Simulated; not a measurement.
Electronic bands of the WC (0 0 1) slab, simulated with the program.

Miller indices refer to the conventional cell of P-6m2 (No. 187), a = 2.922 Å, b = 2.922 Å, c = 2.847 Å, α = 90.00°, β = 90.00°, γ = 120.00°.

The slab has 8 planes, was cut to end in W at the top (+c) and C at the bottom, and its atoms stand where a relaxation without spin-orbit coupling left them. Listed are levels within 1.2 eV of the Fermi level, the 22 nearest at most. Weights are Löwdin projections on the datasets' atomic orbitals, as shares of the full norm: they are low for levels that spill into the vacuum or into shells that a dataset lacks. Two planes next to each face count as outer, 4 of 8 in all, so a level spread evenly over the slab has a weight near 0.50.

```xyz
8
Lattice="2.9218 0.0000 0.0000 -1.4609 2.5303 0.0000 0.0000 0.0000 24.9648" Properties=species:S:1:pos:R:3 pbc="T T T"
C     1.4609    0.8434    7.7399
W     0.0000    0.0000    8.8328
C     1.4609    0.8434   10.3543
W     0.0000    0.0000   11.7303
C     1.4609    0.8434   13.1792
W     0.0000    0.0000   14.5854
C     1.4609    0.8434   16.0398
W     0.0000    0.0000   17.3974
```

These are results of DFT PBE, scalar-relativistic, plane waves, PAW, not measurements.

Cutoff 420 eV; k points 12×12×1 on the computed 8-atom cell (Γ-centred); Gaussian smearing, width 0.10 eV; no spin polarisation. The cell repeats along c with a dipole correction in the vacuum.

Launched as
```bash
dft run input.yaml --threads 2 --pin off --max-ram 5632MiB --backend cpu --events-out ev --progress --plain --runs-dir out
```

42 s on 2 threads of Arm Neoverse V2, on a shared host, peak memory 0.59 GiB

Levels at M (0.500, 0.000), in eV from the Fermi level, with weights (averaged over levels within 1.5 meV, which needn't be degenerate by symmetry):
| level | outer two planes of both faces |
| --- | --- |
| -0.758 | 0.41 |
| -0.385 | 0.22 |
| 0.409 | 0.71 |

Levels at Γ (0.000, 0.000), in eV from the Fermi level, with weights (averaged over levels within 1.5 meV, which needn't be degenerate by symmetry):
| level | levels within 1.5 meV | outer two planes of both faces |
| --- | --- | --- |
| -0.980 | 1 | 0.88 |
| -0.415 | 2 | 0.42 |
| 0.080 | 1 | 0.20 |
| 0.251 | 2 | 0.56 |
| 1.007 | 1 | 0.47 |

Levels at K (0.333, 0.333), in eV from the Fermi level, with weights (averaged over levels within 1.5 meV, which needn't be degenerate by symmetry):
```
 level  outer two planes of both faces
-1.171                            0.79
-0.936                            0.60
-0.926                            0.95
-0.804                            0.21
-0.372                            0.88
-0.267                            0.36
```

Bands cross the Fermi level. 6 of the listed levels have a weight of 0.6 or more on the outer planes; the nearest to the Fermi level is at -0.37 eV at K. The work function of the top face is 4.95 eV. Spin-orbit coupling is left out, which matters for the bands of heavy elements.
